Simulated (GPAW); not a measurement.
Runs of GPAW 26.7.0 on CdSe. It takes space group F-43m (No. 216, cubic). Conventional cell: a = 6.141 Å, b = 6.141 Å, c = 6.141 Å, α = 90.00°, β = 90.00°, γ = 90.00°. Around Cd (site symmetry -43m) lie 4 Se at 2.66 Å. Se (site symmetry -43m) is surrounded by 4 Cd at 2.66 Å. Measurements of this composition are mostly on another form, of space group No. 186.

```csv
task,level,potentials or basis,cell,k mesh,cutoff (eV),smearing,response ecut,frequency,extrapolate,vertex,qp bands,grid spacing,mesh quality,gap on the mesh (eV),pressure (GPa),V0 of scaled cells (Å³/atom),B0 (GPa)
Wannier functions,PBEsol,"PAW data sets generated in the run's folder for this functional, pw",as given,8 × 8 × 8,600,fermi-dirac 0.05 eV,-,-,-,-,-,-,not flagged,0.42,(b),-,-
equation of state,vdW-DF-cx,"GPAW PAW data sets (gpaw-data 1.2.1), pw",as given,6 × 6 × 6,600,fermi-dirac 0.05 eV,-,-,-,-,-,-,not flagged,-,-,28.70,49
equation of state,PBE,"GPAW PAW data sets (gpaw-data 1.2.1), lcao:dzp",as given,6 × 6 × 6,-,fermi-dirac 0.05 eV,-,-,-,-,-,0.18 Å,not flagged,-,-,29.46,45
relaxation of cell and atoms,RPBE+D4,"the program's PAW data sets (release 1.2.1) made for this functional, pw",relaxed,8 × 8 × 8,600,fermi-dirac 0.05 eV,-,-,-,-,-,-,not flagged,(a),0.0,-,-
```

Alike in all rows: no spin polarisation.

**Question.** Estimate the missing entries.

**Answer.** (a) 0.76; (b) -1.6.

Caveats: the PAW data sets were made with another functional, which shifts forces and pressure a little (some runs); the basis of atomic orbitals isn't converged, which shifts pressures, moduli and gaps (some runs); the real-space grid changes only in steps as the cell moves (some runs).

A k mesh can miss the band edges, and the runs leave out spin-orbit coupling on Cd, Se.

Not every run made on this cell is shown here.

Run times: 4 timed runs behind this (inputs of 2 atoms) took 76 s to 2.4 min of wall time each, on one thread of Arm Neoverse V1 or Intel Xeon 6975P-C (Granite Rapids). Among them: vdW-DF-cx equation of state, 76 s; RPBE+D4 cell relaxation, 91 s; PBE equation of state, 2.4 min. Each time covers all that its run computed. The hosts were shared with other jobs.
